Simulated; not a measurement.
# TiO2: one candidate of a structure search

Aim: relax a trial structure of TiO2 and see where it ends, then test the end with a random kick.

Method: DFT PBE, scalar-relativistic, plane waves, PAW.

### 1 The starting structure

It takes space group I4_1/amd (No. 141, tetragonal). The conventional cell has a = 3.785 Å, b = 3.785 Å, c = 9.514 Å, α = 90.00°, β = 90.00°, γ = 90.00°. Ti (site symmetry -4m2) is surrounded by 6 O at 1.94 to 1.97 Å. O (site symmetry 2mm) is surrounded by 3 Ti at 1.94 to 1.97 Å.

Coordinates:

```xyz
6
Lattice="-1.8925 1.8925 4.7570 1.8925 -1.8925 4.7570 1.8925 1.8925 -4.7570" Properties=species:S:1:pos:R:3 pbc="T T T"
Ti    0.0000    0.0000    0.0000
Ti    0.0000    1.8925    2.3785
O     0.0000    0.0000    1.9656
O     0.0000    1.8925    4.3441
O     0.0000    1.8925    0.4129
O     0.0000    0.0000    7.5484
```

The start is a polymorph listed in a database, not an invented cell.

### 2 Probe: one point on a coarse mesh

input.yaml

```yaml
crystal:
  lattice:
    - [-1.89250004, 1.89250004, 4.75699997]
    - [1.89250004, -1.89250004, 4.75699997]
    - [1.89250004, 1.89250004, -4.75699997]
  atoms:
    - { symbol: Ti, position: [0.0, 0.0, 0.0], spin: 1.0 }
    - { symbol: Ti, position: [0.75, 0.25, 0.5], spin: 1.0 }
    - { symbol: O, position: [0.2066, 0.2066, 0.0] }
    - { symbol: O, position: [0.9566, 0.4566, 0.5] }
    - { symbol: O, position: [0.5434, 0.0434, 0.5] }
    - { symbol: O, position: [0.7934, 0.7934, 0.0] }
basis:
  ecutwfc: 420
kpoints:
  mp_grid: { grid: [6, 6, 6] }
hamiltonian:
  xc: pbe
scf:
  occupations: { method: gaussian, width: 0.1 }
  lower_state_search: "off"
output:
  forces: true
  stress: true
  eigenvalues: true
  populations: true
magnetization:
  spin_polarized: true
```

Run with:

```
dft run input.yaml --threads 1 --pin off --max-ram 2560MiB --backend cpu --events-out ev --progress --plain --runs-dir out
```

The session goes on with these runs: coarse relaxation; final relaxation; reference for the kick test; random kick, then relaxation.

What does the calculation give? Wanted: conventional cell; volume; energy over the elements; gap on the mesh.

As calculated:

| quantity | value |
| --- | --- |
| symmetry at the end (tolerance 0.02 Å) | space group I4_1/amd (No. 141) |
| conventional cell | a = 3.800 Å, b = 3.800 Å, c = 9.696 Å, α = 90.00°, β = 90.00°, γ = 90.00° |
| volume | 11.66 Å³/atom |
| energy over the elements (uncorrected; H, N, O, F and Cl as molecules) | -3.05 eV/atom |
| gap on the mesh | 2.13 eV |

The space group I4_1/amd (No. 141) is kept, and the volume per atom grows by 2.7 % from the first guess. It lies below the elements, which doesn't yet make it stable: competing phases were not computed in this session. It survived the kick, though modes of other wave vectors, which need another repeat, weren't probed. Other magnetic orders were not searched. Against the measured lattice constant a of TiO2, 3.7842 Å (a printed reference work, textbook), the calculated 3.800 Å is off by +0.4 %. That is the cell relaxed with PBE. Against the measured lattice constant c of TiO2, 9.5146 Å (a printed reference work, textbook), the calculated 9.696 Å is off by +1.9 %. The calculation is for a static lattice.

**Sources of the measured values.**

**Q: What are the cell and the bond lengths?**

A: Anatase is tetragonal, space group I4₁/amd, with compiled cell edges a = 3.7842 Å and c = 9.5146 Å [6]. A compiled EXAFS result, taken at the Ti K edge, puts the six nearest oxygens at an average of 1.97 Å from titanium [7]; the shell in fact consists of four shorter and two slightly longer bonds. The handbook density of 3.84 g/cm³ [8] is a little over 1% below what this cell implies for stoichiometric TiO₂. The density therefore suits a rough check only.

**Q: Where does direct optical absorption set in?**

A: Ellipsometry at 20 K on an undoped single crystal shows a sharp peak at 3.79 eV for light polarized perpendicular to c, with an Urbach tail below it, and a broader feature at 4.61 eV [5]. For light polarized along c the peak is at 4.13 eV [5]. The 3.79 and 4.13 eV peaks stay in place in a crystal n-doped to 2 × 10¹⁹ cm⁻³ [5]. The source reports strongly bound excitons in anatase [5], so the 3.79 eV peak is not the direct quasiparticle gap, which lies higher by roughly 0.2 eV. The smallest gap is indirect and lies below the peak.

**Q: Where are the Raman lines?**

A: In a commercial powder with crystallites of about 200 nm, excited at 514.5 nm, the Eg modes are at 143.0 (at 298 K), 197.8 and 638.4 cm⁻¹, and the lower B1g mode is at 394.8 cm⁻¹, all at room temperature and within ±0.6 cm⁻¹ [2]. A single position, 516.1 cm⁻¹, is given for both A1g and the upper B1g mode [2], so it cannot test the splitting between them.

**Q: How do the infrared modes respond to strain?**

A: Single-crystal values quoted from earlier work put the two transverse Eu modes at 262.0 and 435 cm⁻¹, and the A2u mode at 367 cm⁻¹ [9]. Epitaxial films on (110) NdGaO₃, stretched in the plane and compressed along c, have lower Eu frequencies at room temperature. In a 20 nm film strained by 1.67% along a and 1.44% along b, the lower mode is at 242.7 or 244.6 cm⁻¹, depending on polarization, and the upper one at 425.8 or 424.9 cm⁻¹ [9]. In films of 80 and 100 nm, with strains of 0.8% or less, the lower mode lies between 252.8 and 257.3 cm⁻¹ [9]. The source regards the shifts in these two films as equal within error, and argues from the small Eu shifts that a dramatic softening of the A2u mode is unlikely [9].

**Q: What is its thermochemistry at room temperature?**

A: Compiled values give an enthalpy of formation from the elements of −224.6 kcal/mol at 298.15 K [1], a standard entropy of 49.9 J/(mol K) at 298 K [3] and a heat capacity Cp of 55.3 J/(mol K) at 298.15 K [4]. The enthalpy is too coarse a test for the energy difference between anatase and rutile, which is only a few kJ/mol.

Sources

[1] a printed reference work, on thermochemical properties of inorganic elements and compounds
[2] "Contactless Temperature Sensing at the Microscale Based on Titanium Dioxide Raman Thermometry" (2021, doi:10.3390/bios11040102)
[3] a printed reference work, on thermochemistry of titanium hydride, halides, oxides, carbide, nitride
[4] a printed reference work, on heat capacities of inorganic compounds
[5] "Strongly bound excitons in anatase TiO2 single crystals and nanoparticles" (2016, arXiv:1601.01244)
[6] a printed reference work, on octahedral connectivity and titanium dioxide polymorph structures
[7] a printed reference work, on structure of silica sonogels and aerogels
[8] a printed reference work, on physical properties and thermochemistry of common oxides
[9] "No clear evidence of ferroelectric order in tensile-strained anatase-TiO2 thin films grown on (110) NdGaO3 substrates" (2016, arXiv:1602.02571)

From a printed reference work, textbook, for a bulk crystal of TiO2: lattice constant a 3.7842 Å; lattice constant c 9.5146 Å.

Wall-clock times with 6 to 12 atoms in the input, where recorded: PBE single point (2 runs), 11 to 23 s each; PBE cell relaxation (3 runs), 59 s to 2.6 min each. They ran on one thread of Intel Xeon Platinum 8259CL (Skylake/Cascade Lake). The times give a sense of scale, and aren't a controlled comparison. The hosts were shared, so the times are rough. The program was a development build.
